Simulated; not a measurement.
# IrCl3 with oxygen replacing Cl: gradients before and after relaxing the atoms

Start: a supercell of IrCl3 (space group C2/c) built from a computed structure from the Materials Project (it need not be an observed phase), with all atoms left at the host's positions.

```yaml
crystal:
  lattice:
    - [0.03569, 4.95784, 10.50173]
    - [0.03569, -4.95784, 10.50173]
    - [7.12693, 0.00000, 0.00000]
  atoms:
    - { symbol: Ir, position: [0.91667, 0.66645, 0.12494] }
    - { symbol: Ir, position: [0.41667, 0.16645, 0.62494] }
    - { symbol: Ir, position: [0.58333, 0.83355, 0.37506] }
    - { symbol: Ir, position: [0.08333, 0.33355, 0.87506] }
    - { symbol: Ir, position: [0.41645, 0.66667, 0.37494] }
    - { symbol: Ir, position: [0.91645, 0.16667, 0.87494] }
    - { symbol: Ir, position: [0.08355, 0.83333, 0.12506] }
    - { symbol: Ir, position: [0.58355, 0.33333, 0.62506] }
    - { symbol: Cl, position: [0.50066, 0.24987, 0.40293] }
    - { symbol: Cl, position: [0.00066, 0.74987, 0.90293] }
    - { symbol: O, position: [0.65019, 0.42470, 0.38935] }
    - { symbol: Cl, position: [0.15019, 0.92470, 0.88935] }
    - { symbol: Cl, position: [0.84981, 0.07530, 0.11065] }
    - { symbol: Cl, position: [0.34981, 0.57530, 0.61065] }
    - { symbol: Cl, position: [0.17389, 0.89991, 0.36101] }
    - { symbol: Cl, position: [0.67389, 0.39991, 0.86101] }
    - { symbol: Cl, position: [0.67470, 0.90019, 0.13935] }
    - { symbol: Cl, position: [0.17470, 0.40019, 0.63935] }
    - { symbol: Cl, position: [0.50013, 0.24934, 0.84707] }
    - { symbol: Cl, position: [0.00013, 0.74934, 0.34707] }
    - { symbol: Cl, position: [0.99934, 0.25013, 0.09707] }
    - { symbol: Cl, position: [0.49934, 0.75013, 0.59707] }
    - { symbol: Cl, position: [0.99987, 0.25066, 0.65293] }
    - { symbol: Cl, position: [0.49987, 0.75066, 0.15293] }
    - { symbol: Cl, position: [0.82530, 0.59981, 0.36065] }
    - { symbol: Cl, position: [0.32530, 0.09981, 0.86065] }
    - { symbol: Cl, position: [0.32611, 0.60009, 0.13899] }
    - { symbol: Cl, position: [0.82611, 0.10009, 0.63899] }
    - { symbol: Cl, position: [0.14991, 0.42389, 0.11101] }
    - { symbol: Cl, position: [0.64991, 0.92389, 0.61101] }
    - { symbol: Cl, position: [0.35009, 0.07611, 0.38899] }
    - { symbol: Cl, position: [0.85009, 0.57611, 0.88899] }
```

Atoms are numbered from 1 in the order listed; like atoms form one site, named after its first atom.

Method: Kohn–Sham DFT, PBE, plane waves and PAW, scalar-relativistic, collinear spin, 420 eV cutoff, Γ-centred 2×2×3 k-points, Fermi–Dirac smearing 0.01 eV. Start moments as typed (μB): 1 on each O, none on the rest.

The largest force at the start is 3.5 eV/Å. Relaxing the ions at fixed cell moves them by 0.490 Å at most (atom 11, O) and 0.132 Å rms.

| site | atom | moved (Å) | first shell before | first shell after | V_zz before (10²¹ V/m²) | η before |
| --- | --- | --- | --- | --- | --- | --- |
| Ir1 | 1 | 0.036 | 6 Cl at 2.36 Å | 6 Cl at 2.36–2.37 Å | 2.46 | 0.51 |
| Ir2 | 2 | 0.035 | 6 Cl at 2.36 Å | 6 Cl at 2.35–2.37 Å | 2.42 | 0.42 |
| Ir3 | 3 | 0.087 | 6 Cl at 2.36 Å | 6 Cl at 2.36–2.37 Å | 2.72 | 0.53 |
| Ir5 | 5 | 0.146 | 5 Cl at 2.36 Å, 1 O at 2.36 Å | 1 O at 1.96 Å, 5 Cl at 2.35–2.44 Å | -16.10 | 0.61 |
| Ir6 | 6 | 0.082 | 6 Cl at 2.36 Å | 6 Cl at 2.35–2.37 Å | 2.54 | 0.58 |
| Ir7 | 7 | 0.045 | 6 Cl at 2.36 Å | 6 Cl at 2.36–2.37 Å | 2.40 | 0.67 |
| Ir8 | 8 | 0.150 | 1 O at 2.36 Å, 5 Cl at 2.36 Å | 1 O at 1.96 Å, 5 Cl at 2.36–2.44 Å | -15.53 | 0.64 |
| O | 11 | 0.490 | 2 Ir at 2.36 Å, angle 96° | 2 Ir at 1.96 Å, angle 111° | 6.02 | 0.60 |
| Cl14 | 14 | 0.162 | 2 Ir at 2.36 Å, angle 96° | 2 Ir at 2.35–2.36 Å, angle 86° | -23.3 | 0.42 |
| Cl15 | 15 | 0.124 | 2 Ir at 2.36 Å, angle 96° | 2 Ir at 2.37–2.44 Å, angle 97° | -24.2 | 0.41 |
| Cl24 | 24 | 0.265 | 2 Ir at 2.36 Å, angle 96° | 2 Ir at 2.36–2.37 Å, angle 97° | -23.5 | 0.40 |

Problem. How do the gradients change?

Solution. 

```
site  atom  V_zz after  η after  change of V_zz
 Ir1     1        2.41     0.39           -0.05
 Ir2     2        1.81     0.93           -0.61
 Ir3     3       -1.64     0.84               –
 Ir5     5       13.80     0.43               –
 Ir6     6       -3.36     0.71               –
 Ir7     7       -2.19     0.44               –
 Ir8     8       13.97     0.39               –
   O    11        6.65     0.67               –
Cl14    14       -23.4     0.17           -0.05
Cl15    15       -21.4     0.57           +2.79
Cl24    24       -23.9     0.43           -0.40
```

The largest change of V_zz along a kept axis is on Cl15, from -24.2 to -21.4. The whole tensor moves most on Ir8, by 19.42 along its most changed direction. In per cent, |V_zz| changes by -25 to -2 on Ir, -12 to +2 on Cl (all sites that start above 0.5, bar those whose gradient vanishes or changes sign or whose main axis turns by over 40°). Where |V_zz| stays above 0.1 and the axes keep their order, η moves most on Ir2, from 0.42 to 0.93. On Ir5, Ir8, O, Ir3, Ir6, Ir7 the largest principal value lies along another axis in the second run, so the two V_zz can't be compared directly. The table leaves out 21 of the 32 sites, with |V_zz| up to 24.35; their tensors move by 6.43 at most along any direction. The statements above cover all sites. The host's own positions weren't relaxed first, so part of the change far from the defect can be the host's relaxation.

The defect repeats with the cell of 32 atoms, so it feels its images: sites between two images don't show the values beside a lone defect, and zeros or small values of η there can come from the images' arrangement. Cl and Ir carry a gradient in the pure host already, so the values there aren't the defect's effect alone. Spin–orbit coupling is left out, which by the program's warning shifts gradients at and beside heavy atoms such as Ir by some per cent, and by up to a factor of two.
Before: The neighbours have not yet relaxed around the defect (largest force 3.5 eV/Å), so the values at and beside it are those of a strained start, not of the defect in a real crystal.
After: The run lost most of its start moments on O; a state with other moments may lie lower.

Cost: of two timed runs behind this (inputs of 32 atoms), the shorter took 2.1 min of wall time and the longer 8.1 min, on 4 threads of Arm Neoverse V2. Launch command: `dft run input.yaml --threads 4 --pin off --max-ram 8192MiB --backend cpu --events-out ev --progress --plain --runs-dir out`. The machines were shared, so the times are rough. The program was a development build.
